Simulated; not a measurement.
# SnO: a scan of SCF settings, part 1 of 2

Wanted: the cost and the effect of other mixers, smearings and limits on one cell of SnO. System: SnO, the measured crystal structure (space group P4/nmm); the cell holds 4 atoms. Source: COD entry 7206470.

Computed with an electronic-structure code (DFT r2SCAN, PAW, plane waves, scalar-relativistic, unless a step's input says otherwise).

**What is known from experiment.**

The phase meant is tetragonal SnO (α-PbO type, P4/nmm). In ¹¹⁹Sn Mössbauer spectra of a reference powder, the major doublet has a quadrupole splitting of 1.38 ± 0.01 mm/s, stable from 20 to 300 K, and an isomer shift relative to BaSnO₃ that rises on cooling to 2.85 ± 0.01 mm/s at 20 K [1].

Resistivity of polycrystalline powder places the insulator–metal transition near 6 GPa, or near 5 GPa in the same paper's phase diagram [5]; earlier infrared and x-ray work quoted there gives about 5 GPa at room temperature, without structural change [5]. The superconducting onset is 1.3 K at 5.8 GPa and 1.7 K at 7.9 GPa, where zero resistivity is reached at 0.8 K [5]. By the criterion of a 10% resistivity drop, Tc peaks at 1.4 K at 9.3 GPa and falls to about 0.4 K at 16.2 GPa [5].

Tauc plots give an indirect gap of 0.68 eV from photoconductance of an ALD-grown transistor channel containing minority SnO₂, and a direct gap of 2.9 eV from absorption of an ALD film [6]. The exponent printed for the direct plot is that of an indirect gap, but the result lies near the usual direct gap of about 2.7 eV.

Unintentionally doped (001) MBE films have in-plane Seebeck coefficients at room temperature of 480 ± 45 and 523 ± 7 μV/K on YSZ(001), and 616 ± 26 μV/K for a textured film on Al₂O₃(0001), at Hall hole densities of 2.5, 3.8 and 4.8 × 10¹⁸ cm⁻³ respectively [2]. This rise with hole density is the reverse of simple single-band behaviour, so the films do not form a plain doping series.

A sputtered film annealed in air shows Raman peaks at 112.1 and 211 cm⁻¹, assigned to A1g and B1g respectively [4]; the positions are as usual, but the accepted labels are the reverse.

In mixed-valence films under copper oxide, the fitted Sn²⁺ 4d5/2 and 4d3/2 levels lie at 25.6 and 26.7 eV [4]. A calculation without spin-orbit coupling gives a single 4d level, to be compared with their weighted mean, about 0.4 eV deeper than 4d5/2.

Least secure are two XPS features of a mixed SnO₂/SnO powder: an O 1s component at 530.1 eV, which overlaps strongly with that of SnO₂, and a valence-band shoulder near 2.8 eV, attributed to Sn 5s-derived states of SnO by comparison with a summed spectrum [3].

Sources

[1] "Debye Temperature Evaluation for Secondary Battery Cathode of α-SnxFe1−xOOH Nanoparticles Derived from the 57Fe- and 119Sn-Mössbauer Spectra" (2024, doi:10.3390/ijms25052488)
[2] "Plasma-assisted molecular beam epitaxy of SnO(001) films: Metastability, hole transport properties, Seebeck coefficient, and effective hole mass" (2020, arXiv:2007.13448)
[3] "Structural and electronic phase evolution of Tin dioxide" (2016, arXiv:1606.08137)
[4] "Low Temperature Processed Complementary Metal Oxide Semiconductor (CMOS) Device by Oxidation Effect from Capping Layer" (2015, doi:10.1038/srep09617)
[5] "Superconductivity in SnO: a Nonmagnetic Analog to Fe-based Superconductors?" (2010, arXiv:1009.3787)
[6] "Defect density of states of tin oxide and copper oxide p-type thin-film transistors" (2024, arXiv:2412.09533)

This is context; the session makes no direct comparison.

## (1) The structure to begin with

It takes space group P4/nmm (No. 129, tetragonal). Conventional cell: a = 3.849 Å, b = 3.849 Å, c = 4.894 Å, α = 90.00°, β = 90.00°, γ = 90.00°. Sn (site symmetry 4mm) has 4 O at 2.25 Å as nearest neighbours. Around O (site symmetry -4m2) lie 4 Sn at 2.25 Å.

As a file:

```
Sn O
1.0
     3.84940    0.00000    0.00000
     0.00000    3.84940    0.00000
     0.00000    0.00000    4.89400
Sn O
2 2
Cartesian
  1.9247 0.0000 1.1633
  0.0000 1.9247 3.7307
  0.0000 0.0000 0.0000
  1.9247 1.9247 0.0000
```

Atoms are counted from 1 in the order of input.yaml (O4 and so on).

After the default run come: Broyden, β 0.7, history 8, no preconditioner; Broyden, β 0.7, preconditioner Kerker; linear mixing, β 0.5, no preconditioner; Fermi–Dirac width 0.0005 eV, no switch to direct minimisation; direct minimisation; Broyden, β 0.9, history 4, no preconditioner; k-point mesh 3x3x2; 1 band beyond the filled ones; linear mixing, β 0.2, no preconditioner.

The search for lower states is off throughout, and inputs that name a mixer don't switch to direct minimisation unless they say so. Spin polarisation is off.

## (2) Default SCF settings

The input, input.yaml:

```yaml
crystal:
  lattice:
    - [3.8494, 0.0, 0.0]
    - [0.0, 3.8494, 0.0]
    - [0.0, 0.0, 4.894]
  atoms:
    - { symbol: Sn, position: [0.5, 0.0, 0.2377] }
    - { symbol: Sn, position: [0.0, 0.5, 0.7623] }
    - { symbol: O, position: [0.0, 0.0, 0.0] }
    - { symbol: O, position: [0.5, 0.5, 0.0] }
hamiltonian:
  xc: r2scan
  pseudopotentials: { kind: paw }
basis:
  ecutwfc: 500
kpoints:
  mp_grid: { grid: [5, 5, 4] }
scf:
  occupations: { method: fermi_dirac, width: 0.1 }
  lower_state_search: "off"
output:
  forces: true
  stress: true
  write_density: true
  write_potential: true
  elf: true
  volumetric_format: npy
```

Command:

```console
> dft run input.yaml --threads 2 --pin off --max-ram 5120MiB --backend cpu --events-out ev --progress --plain --runs-dir out
```

What it wrote:

```text
Engine: dft, aarch64-unknown-linux-gnu
Pseudopotentials: kind: paw
Pseudopotential: Sn, paw, valence charge 14, recommended cutoff 500 eV (meta_gga), Sn.paw
Pseudopotential: O, paw, valence charge 6, recommended cutoff 500 eV (meta_gga), O.paw
Functional definition: r2SCAN
  parameter k0 = 0.174
  parameter k1 = 0.065
  parameter a1 = 4.9479
  exchange = r2scan_x(k0 = k0, k1 = k1, a1 = a1)
  correlation = r2scan_c
Crystal: 4 atoms, lattice volume = 72.519 Å³
Basis set: ecut = 500 eV, 1805 PW (Γ), exchange–correlation on 120×120×144 points (64 copies of the dense FFT grid, shifted against one another)
Bands: 24, of which v1, the nominal top of the filled ones, is band 20 counted from 1 (19 counted from 0)
Symmetry: 16 space group operations
Space group: P4/nmm (ITA 129), of the structure as read, at distance tolerance 4.2e-5 Å
k-points: 18 of 100
Non-local potential: Sn, projectors of the file, l = 0: 2, l = 1: 2, l = 2: 2, l = 3: 2
Non-local potential: O, projectors of the file, l = 0: 2, l = 1: 2, l = 2: 1
PAW form: soft (Blöchl's): semilocal exchange-correlation on the pseudo side does not see the compensation charge
PAW frozen core: Sn, regenerated for the run's functional (the file was generated under x = pbe(κ = 0.804, μ = 0.2195149727645171), c = pbe(β = 0.06672455060314922))
PAW frozen core: O, regenerated for the run's functional (the file was generated under x = pbe(κ = 0.804, μ = 0.2195149727645171), c = pbe(β = 0.06672455060314922))
PAW one-centre angular grid: Sn, 590 points (default); XC on 249 of its mesh's 2787 points in the sphere
PAW one-centre angular grid: O, 302 points (default); XC on 160 Gauss nodes
Initial density: superposition of atomic densities (neutral atoms: chi_scale 0, normalization atom), corrected by the library's trained network
Initial wavefunctions: pseudopotential atomic-orbital guess
Functional: x = r2scan, c = r2scan; τ floored in thin density (d = 2e-4 eV/Å³)
SCF iter   1: F=-13214.650257 eV  HF=-13214.591950 eV  |F-HF|=5.83e-2  |Δ(HF+E_count)|=         —  Δρ=8.07e-3  dr2=4.30e-2  dr2_τ=1.05e-1  ethr=1.77e-3  ⟨swp⟩=5.8  Hψ=2034  notcnv=0
preconditioner: auto → Resta (q_TF=auto, 2.471 Å⁻¹)  ε∞=3.1  [insulator: Δε(μ)=0.714 eV  Ē_g=18.903 eV  σ=0.100 eV  W_gap=0.94  n_scr=18 (ndim 8)  ℏωp=27.6 eV  f_vac=0.023  D(μ)=0.02/eV (n_scr^D=0)  ε∞_Penn≈3.1]
SCF iter   2: F=-13214.663214 eV  HF=-13214.663488 eV  |F-HF|=2.73e-4  |Δ(HF+E_count)|=   7.15e-2  Δρ=4.82e-3  dr2=9.68e-3  dr2_τ=9.03e-4  ethr=1.07e-4  ⟨swp⟩=2.0  Hψ=900  notcnv=0
SCF iter   3: F=-13214.663838 eV  HF=-13214.663943 eV  |F-HF|=1.05e-4  |Δ(HF+E_count)|=   4.56e-4  Δρ=1.22e-3  dr2=9.48e-4  dr2_τ=1.09e-4  ethr=2.42e-5  ⟨swp⟩=1.6  Hψ=687  notcnv=0
SCF iter   4: F=-13214.664022 eV  HF=-13214.664056 eV  |F-HF|=3.40e-5  |Δ(HF+E_count)|=   1.13e-4  Δρ=3.35e-4  dr2=7.67e-5  dr2_τ=6.08e-6  ethr=2.37e-6  ⟨swp⟩=2.0  Hψ=668  notcnv=0
SCF iter   5: F=-13214.664058 eV  HF=-13214.664063 eV  |F-HF|=5.61e-6  |Δ(HF+E_count)|=   7.01e-6  Δρ=1.29e-4  dr2=1.26e-5  dr2_τ=8.37e-7  ethr=1.92e-7  ⟨swp⟩=2.0  Hψ=592  notcnv=0
SCF iter   6: F=-13214.664064 eV  HF=-13214.664064 eV  |F-HF|=4.08e-7  |Δ(HF+E_count)|=   6.99e-7  Δρ=3.85e-5  dr2=1.14e-6  dr2_τ=3.11e-8  ethr=3.16e-8  ⟨swp⟩=2.0  Hψ=574  notcnv=0
SCF iter   7: F=-13214.664064 eV  HF=-13214.664064 eV  |F-HF|=8.46e-9  |Δ(HF+E_count)|=   1.50e-7  Δρ=8.82e-6  dr2=5.56e-8  dr2_τ=1.89e-9  ethr=2.50e-10  ⟨swp⟩=7.8  Hψ=3053  notcnv=0
SCF 1 converged in 7 iterations: F = -13214.664064 eV  dr2 = 5.56e-8
SCF converged after 7 iterations
Free energy (F): -13214.664064 eV
Harris-Foulkes:  -13214.664064 eV  (|F-HF|=8.46e-9)
Internal energy: -13214.662876 eV  (E = F + TS)
E sigma→0 (E₀):  -13214.663470 eV
Entropy (-TS):   -0.001188 eV (-0.297 meV/atom)
Fermi energy:    9.651555 eV
--- Per-component energies (eV) ---
  E_band       = -229.827966
  E_kinetic    = 723.731402
  E_local      = -2728.047730  (includes V_loc(G=0)·N_el)
  E_nonlocal   = 29.701798
  E_hartree    = 1469.272155
  E_xc         = -896.032216
  E_vxc        = -419.274456  (∫ρ·V_xc dr)
  E_paw        = -8638.261721  (= ΣΔE_a)
  E_vpaw       = -800.888389  (= ΣTr[D̂ρ^β])
  E_aug_tail   = 0.002003  (compensation charges beyond the density's cutoff)
  E_vtau       = 26.405767  (kinetic-family band-sum trace: ∫τ·v_τ [+ j·A + Jᵃ·Aᵃ] dr)
  E_ewald      = -3176.435325
  E_core_change = 1.406758  (= ΣΔE_core)
  E_smearing   = -0.001188  (= −TS)
  E_closure    = -0.000000  (closes the sum)
  Σ components = -13214.664064   (vs F -13214.664064, Δ=0.00e0)
--- Forces (eV/Å), atoms counted from 1 ---
  atom   1  Sn     0.00000000     0.00000000    -0.57278584
  atom   2  Sn    -0.00000000     0.00000000     0.57278584
  atom   3  O     -0.00000000     0.00000000     0.00000000
  atom   4  O      0.00000000     0.00000000    -0.00000000
  max |Σ_I F_I| component: 1.73e-18 eV/Å
--- Stress (GPa, compression-positive) ---
       -3.355236       0.000000      -0.000000
        0.000000      -3.355236      -0.000000
       -0.000000      -0.000000      -2.489643
  P = ⅓ Tr σ = -3.0667 GPa (-30.667 kbar)
--- Band table (eV; the first three rows and the last of 18) ---
  k-point 0: bands = ["-13.4371", "-12.9763", "-12.9643", "-12.9643", "-12.9444", "-12.9119", "-12.8950", "-12.8765", "-12.8506", "-12.8506", "-11.7699", "-9.3049", "1.6774", "2.5200", "3.0242", "3.0242", "5.7458", "6.0547", "6.0547", "9.3479", "11.7519", "14.0386", "14.2058", "14.2058"]
  k-point 1: bands = ["-13.4297", "-12.9838", "-12.9514", "-12.9514", "-12.9382", "-12.9073", "-12.9012", "-12.8815", "-12.8648", "-12.8648", "-11.7539", "-9.3052", "0.6144", "3.0770", "3.0770", "4.2195", "5.7144", "6.0476", "6.0476", "8.6668", "11.3736", "13.1144", "13.1144", "13.8186"]
  k-point 2: bands = ["-13.4220", "-12.9917", "-12.9317", "-12.9317", "-12.9283", "-12.9111", "-12.8987", "-12.8905", "-12.8859", "-12.8859", "-11.7378", "-9.3055", "0.1163", "3.1315", "3.1315", "5.6836", "6.0393", "6.0393", "6.1816", "7.0206", "11.4391", "12.5378", "12.5378", "13.1470"]
  k-point 17: bands = ["-13.3427", "-13.3116", "-12.9553", "-12.9481", "-12.9282", "-12.9234", "-12.8828", "-12.8818", "-12.8501", "-12.8494", "-10.2948", "-10.0610", "0.4854", "0.7637", "3.2898", "3.8714", "6.2584", "6.6553", "6.7026", "6.8392", "11.9712", "12.3260", "12.7800", "14.0925"]
```

It took 3.2 s on 2 threads of Arm Neoverse V2, shared host; peak memory 0.48 GiB.

The reference: 7 iterations with the default settings (MSR1 mixing, preconditioner Resta); with a gap of 0.72 eV on the k-mesh.

Density in a lattice plane of the grid's cell (edges 3.85 and 4.89 Å, at 0.000 of the third edge), which holds Sn and O.

Ten even steps from '0' (0.02 e/Å³) to '9' (15.85 e/Å³):
```
331000000000000013
210000000000000001
000000000000000000
000000000000000000
000000000000000000
000000000000000000
000000000000000000
000000000000000000
000000000000000000
000000000000000000
000000000000000000
000000000000000000
000000012221000000
000000135653100000
000000147974100000
000000137873100000
000000023432000000
211000001110000011
332000000000000023
442100000000000124
```
Columns run along the first of these edges and rows up along the second, over one cell in 18 and 20 even steps from the bottom left corner. Atoms in the plane (fractional): Sn at (0.50, 0.24), O at (0.00, 0.00).

ELF in the same plane.

Ten even steps from ' ' (0.00) to '@' (0.81):
```
**##@@@@%%==::..      ..::==%%@@@@##
@@@@@@%%**==..          ..==**%%@@@@
@@@@%%##==::              ::==##%%@@
##**++==::..              ..::==++**
--::::..                      ..::::
..                                  
            ....::--::....          
        ..::--**##%%##**--::..      
      ..::++##%%@@@@@@%%##++::..    
    ..::++##%%%%%%%%%%%%%%##++::..  
    ..==**####**********####**==..  
    ::==****++++======++++****==::  
    ::--++++==--......--==++++--::  
......::--==--..      ..--==--::....
--::::::::--::          ::--::::::::
##**==::::::::          ::::::::==**
@@@@%%++--::::..      ..::::--++%%@@
@@@@@@%%++::::::::::::::::::++%%@@@@
**##@@@@##--..::::::::::..--##@@@@##
::++@@@@%%==::..........::==%%@@@@++
```
Columns run along the first of these edges and rows up along the second, over one cell in 18 and 20 even steps from the bottom left corner. Atoms in the plane (fractional): Sn at (0.50, 0.24), O at (0.00, 0.00).

Both are smooth fields of the valence electrons: close to the nuclei they are not physical.

Maxima of ELF outside the ion cores: 0.83 in the shell around O, 0.6 Å from O; 0.80 beside Sn, off the lines to its neighbours, 1.6 Å from Sn.

## (3) Broyden, β 0.7, history 8, no preconditioner

Edit input.yaml of step 2 so:

```diff
@@ -20,2 +20,5 @@
   lower_state_search: "off"
+  algorithm: density_mixing
+  max_iter: 70
+  mixing: { algorithm: broyden, ndim: 8, beta: 0.7, preconditioner: none }
 output:
@@ -23,5 +26 @@
   stress: true
-  write_density: true
-  write_potential: true
-  elf: true
-  volumetric_format: npy
```

Command:

```console
> dft run input.yaml --threads 2 --pin off --max-ram 5120MiB --backend cpu --events-out ev --progress --plain --runs-dir out
```

What it wrote, cut to the lines that bear on the results:

```text
[... 26 lines as in an earlier run ...]
SCF iter   1: F=-13214.650257 eV  HF=-13214.591950 eV  |F-HF|=5.83e-2  |Δ(HF+E_count)|=         —  Δρ=8.07e-3  dr2=4.30e-2  dr2_τ=1.05e-1  ethr=1.77e-3  ⟨swp⟩=5.8  Hψ=2034  notcnv=0
[...]
SCF iter   7: F=-13214.664064 eV  HF=-13214.664064 eV  |F-HF|=1.60e-8  |Δ(HF+E_count)|=   5.38e-8  Δρ=6.54e-6  dr2=1.73e-8  dr2_τ=1.60e-9  ethr=2.50e-10  ⟨swp⟩=5.5  Hψ=1641  notcnv=0
[...]
SCF converged after 7 iterations
Stability not checked: this state was not tested for a lower state beside it, because the mixer in use, unlike msr1, does not test its closes by its own steps (another_mixer; see scf.mixing.algorithm and scf.lower_state_search)
Free energy (F): -13214.664064 eV
[...]
E sigma→0 (E₀):  -13214.663470 eV
Entropy (-TS):   -0.001189 eV (-0.297 meV/atom)
Fermi energy:    9.651536 eV
[... 28 lines left out: energy terms, forces, stress ...]
```

It took 2.7 s on 2 threads of Arm Neoverse V2, shared host; peak memory 0.47 GiB.

7 iterations, as in the default run; the same free energy.

## (4) Broyden, β 0.7, preconditioner Kerker

Edit input.yaml of step 3 so:

```diff
@@ -22,3 +22,3 @@
   max_iter: 70
-  mixing: { algorithm: broyden, ndim: 8, beta: 0.7, preconditioner: none }
+  mixing: { algorithm: broyden, beta: 0.7, preconditioner: kerker }
 output:
```

Command:

```console
> dft run input.yaml --threads 2 --pin off --max-ram 5120MiB --backend cpu --events-out ev --progress --plain --runs-dir out
```

What it wrote, cut to the lines that bear on the results:

```text
[... 26 lines as in an earlier run ...]
SCF iter   1: F=-13214.650257 eV  HF=-13214.591950 eV  |F-HF|=5.83e-2  |Δ(HF+E_count)|=         —  Δρ=8.07e-3  dr2=4.30e-2  dr2_τ=1.05e-1  ethr=1.77e-3  ⟨swp⟩=5.8  Hψ=2034  notcnv=0
[...]
SCF iter   8: F=-13214.664064 eV  HF=-13214.664064 eV  |F-HF|=2.29e-8  |Δ(HF+E_count)|=   3.33e-7  Δρ=8.54e-6  dr2=4.20e-8  dr2_τ=2.84e-9  ethr=2.50e-10  ⟨swp⟩=4.2  Hψ=1918  notcnv=0
[...]
SCF converged after 8 iterations
[... 1 line as in an earlier run ...]
Free energy (F): -13214.664064 eV
[...]
E sigma→0 (E₀):  -13214.663470 eV
Entropy (-TS):   -0.001188 eV (-0.297 meV/atom)
Fermi energy:    9.651606 eV
[... 28 lines left out: energy terms, forces, stress ...]
```

Wall time 2.8 s (2 threads of Arm Neoverse V2, shared host); peak memory 0.47 GiB.

It takes 8 iterations (default 7). Against the default run: the same free energy.

## (5) Linear mixing, β 0.5, no preconditioner

Edit input.yaml of step 4 so:

```diff
@@ -22,3 +22,3 @@
   max_iter: 70
-  mixing: { algorithm: broyden, beta: 0.7, preconditioner: kerker }
+  mixing: { algorithm: anderson, ndim: 1, beta: 0.5, preconditioner: none }
 output:
```

Command:

```console
> dft run input.yaml --threads 2 --pin off --max-ram 5120MiB --backend cpu --events-out ev --progress --plain --runs-dir out
```

What it wrote, cut to the lines that bear on the results:

```text
[... 26 lines as in an earlier run ...]
SCF iter   1: F=-13214.650257 eV  HF=-13214.591950 eV  |F-HF|=5.83e-2  |Δ(HF+E_count)|=         —  Δρ=8.07e-3  dr2=4.30e-2  dr2_τ=1.05e-1  ethr=1.77e-3  ⟨swp⟩=5.8  Hψ=2034  notcnv=0
[...]
SCF iter  51: F=-13214.664064 eV  HF=-13214.664064 eV  |F-HF|=7.81e-8  |Δ(HF+E_count)|=   5.11e-9  Δρ=1.06e-5  dr2=8.73e-8  dr2_τ=1.20e-8  ethr=2.50e-10  ⟨swp⟩=5.5  Hψ=1522  notcnv=0
[...]
SCF converged after 51 iterations
[... 1 line as in an earlier run ...]
Free energy (F): -13214.664064 eV
[...]
E sigma→0 (E₀):  -13214.663470 eV
Entropy (-TS):   -0.001188 eV (-0.297 meV/atom)
Fermi energy:    9.651548 eV
[... 28 lines left out: energy terms, forces, stress ...]
```

Run time: 12 s. Hardware: 2 threads of Arm Neoverse V2, shared host; peak memory 0.47 GiB.

51 iterations against 7; the same free energy.

## (6) Fermi–Dirac width 0.0005 eV, no switch to direct minimisation

Edit input.yaml of step 5 so:

```diff
@@ -18,3 +18,3 @@
 scf:
-  occupations: { method: fermi_dirac, width: 0.1 }
+  occupations: { method: fermi_dirac, width: 0.0005 }
   lower_state_search: "off"
@@ -22,3 +22,3 @@
   max_iter: 70
-  mixing: { algorithm: anderson, ndim: 1, beta: 0.5, preconditioner: none }
+  mixing: {}
 output:
```

Command:

```console
> dft run input.yaml --threads 2 --pin off --max-ram 5120MiB --backend cpu --events-out ev --progress --plain --runs-dir out
```

What it wrote, cut to the lines that bear on the results:

```text
[... 26 lines as in an earlier run ...]
SCF iter   1: F=-13214.649906 eV  HF=-13214.591708 eV  |F-HF|=5.82e-2  |Δ(HF+E_count)|=         —  Δρ=8.07e-3  dr2=4.32e-2  dr2_τ=1.05e-1  ethr=1.77e-3  ⟨swp⟩=6.1  Hψ=2100  notcnv=0
[...]
SCF iter   7: F=-13214.663824 eV  HF=-13214.663824 eV  |F-HF|=1.11e-8  |Δ(HF+E_count)|=   1.48e-7  Δρ=8.62e-6  dr2=5.30e-8  dr2_τ=1.87e-9  ethr=2.50e-10  ⟨swp⟩=4.0  Hψ=1995  notcnv=0
[...]
SCF converged after 7 iterations
Free energy (F): -13214.663824 eV
[...]
E sigma→0 (E₀):  -13214.663824 eV
Fermi energy:    9.709779 eV
[...]
--- Forces (eV/Å), atoms counted from 1 ---
  atom   1  Sn     0.00000000     0.00000000    -0.57638674
  atom   2  Sn    -0.00000000     0.00000000     0.57638674
  atom   3  O     -0.00000000     0.00000000     0.00000000
  atom   4  O      0.00000000     0.00000000    -0.00000000
[...]
--- Stress (GPa, compression-positive) ---
       -3.340258       0.000000      -0.000000
        0.000000      -3.340258      -0.000000
       -0.000000      -0.000000      -2.489990
  P = ⅓ Tr σ = -3.0568 GPa (-30.568 kbar)
```

Run time: 2.7 s. Hardware: 2 threads of Arm Neoverse V2, shared host; peak memory 0.47 GiB.

7 iterations, as in the default run; free energy shifted by +0.1 meV/atom, zero-width estimate shifted by -0.1 meV/atom, forces change by up to 0.004 eV/Å.

## (7) Direct minimisation

Edit input.yaml of step 6 so:

```diff
@@ -18,7 +18,6 @@
 scf:
-  occupations: { method: fermi_dirac, width: 0.0005 }
+  occupations: { method: fermi_dirac, width: 0.1 }
   lower_state_search: "off"
-  algorithm: density_mixing
-  max_iter: 70
-  mixing: {}
+  algorithm: direct_min
+  max_iter: 150
 output:
```

Command:

```console
> dft run input.yaml --threads 2 --pin off --max-ram 5120MiB --backend cpu --events-out ev --progress --plain --runs-dir out
```

What it wrote, cut to the lines that bear on the results:

```text
[... 26 lines as in an earlier run ...]
SCF iter   1: F=-13214.646447 eV  HF=-13214.589453 eV  |F-HF|=5.70e-2  |Δ(HF+E_count)|=         —  Δρ=8.17e-3  dr2=4.49e-2  dr2_τ=1.05e-1  ethr=1.77e-3  ⟨swp⟩=7.2  Hψ=1941  notcnv=0
[...]
SCF iter   6: F=-13214.664064 eV  HF=-13214.664064 eV  |F-HF|=4.41e-9  |Δ(HF+E_count)|=   2.97e-8  Δρ=2.53e-6  dr2=5.87e-9  dr2_τ=1.26e-10  ethr=1.24e-10  ⟨swp⟩=4.8  Hψ=1412  notcnv=0  defer=1
the search or the solves at the SCF's close seem to have found levels that the self-consistency loop had missed (the run counts 1). By its estimate they hold under 1e-12 electrons; where the run keeps them, the occupations were computed again with them
[...]
SCF converged after 6 iterations
Stability not checked: this state was not tested for a lower state beside it, because a direct minimisation reached the state, and no test of it is asked (direct_minimisation; see scf.lower_state_search)
Free energy (F): -13214.664064 eV
[...]
E sigma→0 (E₀):  -13214.663470 eV
Entropy (-TS):   -0.001188 eV (-0.297 meV/atom)
Fermi energy:    9.651556 eV
[... 33 lines left out: energy terms, forces, stress, bands ...]
```

Run time: 8.1 s. Hardware: 2 threads of Arm Neoverse V2, shared host; peak memory 0.48 GiB.

6 iterations against 7; the same free energy.

(Continued in part 2 of 2.)
